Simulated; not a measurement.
## FeBiO3, one structure, two calculations

Cell: an entry of the Crystallography Open Database (COD), taken as it stands.

```yaml
crystal:
  lattice:
    - [2.78471, 1.60775, 2.29756]
    - [-2.78471, 1.60775, 2.29756]
    - [0.00000, -3.21551, 2.29756]
  atoms:
    - { symbol: Fe, position: [0.50000, 0.50000, 0.50000] }
    - { symbol: Bi, position: [0.00000, 0.00000, 0.00000] }
    - { symbol: O, position: [0.00000, 0.50000, 0.50000] }
    - { symbol: O, position: [0.50000, 0.00000, 0.50000] }
    - { symbol: O, position: [0.50000, 0.50000, 0.00000] }
```

Atom numbers follow the list; atoms alike are taken as one site, whose name carries the number of the first.

First run. Level of theory: DFT, PBE, plane waves and PAW, scalar-relativistic, collinear spin, 420 eV cutoff, Γ-centred 8×8×8 k-points, Fermi–Dirac smearing 0.02 eV. Start moments as typed (μB): 5 on each Fe, none on the rest. The program fits them to the shells of the files, so those used differ somewhat.

```json
{"site": "Fe", "atom": "1", "V_zz (10²¹ V/m²)": "-0.010", "η": "0.00", "m (μB)": "2.91"}
{"site": "Bi", "atom": "2", "V_zz (10²¹ V/m²)": "1.09", "η": "0.00", "m (μB)": "-0.01"}
{"site": "O", "atom": "3", "V_zz (10²¹ V/m²)": "3.77", "η": "0.07", "m (μB)": "0.10"}
```

Second run. The same atoms and settings, except that the mesh is 12×12×12 and the Fermi–Dirac smearing is 0.05 eV.

**Question.** Given the first result, estimate the second.

**Answer.** 

```csv
site,atom,V_zz,η,change of V_zz,m (μB)
Fe,1,-0.017,0.00,-0.01,2.80
Bi,2,0.98,0.00,-0.11,-0.01
O,3,4.17,0.07,+0.40,0.09
```

The largest change of V_zz is on O, from 3.77 to 4.17. In per cent, |V_zz| changes by +11 on O (all sites that start above 2). The absolute magnetisation of the cell goes from 3.6 to 3.4 μB. Isomer shifts (Fe against α-Fe, from the density at the nucleus and a line fitted to measured compounds for each functional; the lines scatter by about 0.1 mm/s, so smaller changes between functionals mean little): Fe 0.49 → 0.50 mm/s.

Spin–orbit coupling is left out, which by the program's warning shifts gradients at and beside heavy atoms such as Bi by some per cent, and by up to a factor of two. Semilocal functionals can leave a metal where correlation in the d or f shell opens a gap in the real compound, and that would change the values at and beside Fe. Measured BiFeO3 orders antiferromagnetically, but in this run all moments are parallel, as the start or the cell imposes: fields and spin densities carried over to other atoms belong to this order alone, and gaps, moments and gradients can differ too.
For the first run: At this cell the PBE pressure is -9 GPa, so with PBE the cell would shrink if it were relaxed. The entry's cell may itself be off.
For the second run: At this cell the PBE pressure is -10 GPa, so with PBE the cell would shrink if it were relaxed. The entry's cell may itself be off.

Cost: of two timed runs behind this (inputs of 5 atoms), the shorter needed 19 s of wall time and the longer 43 s, on one thread of Intel Xeon 6975P-C (Granite Rapids). Launch command: `dft run input.yaml --threads 1 --pin off --max-ram 3072MiB --backend cpu --events-out ev --progress --plain --runs-dir out`. The hosts were shared with other jobs. The program was a development build.
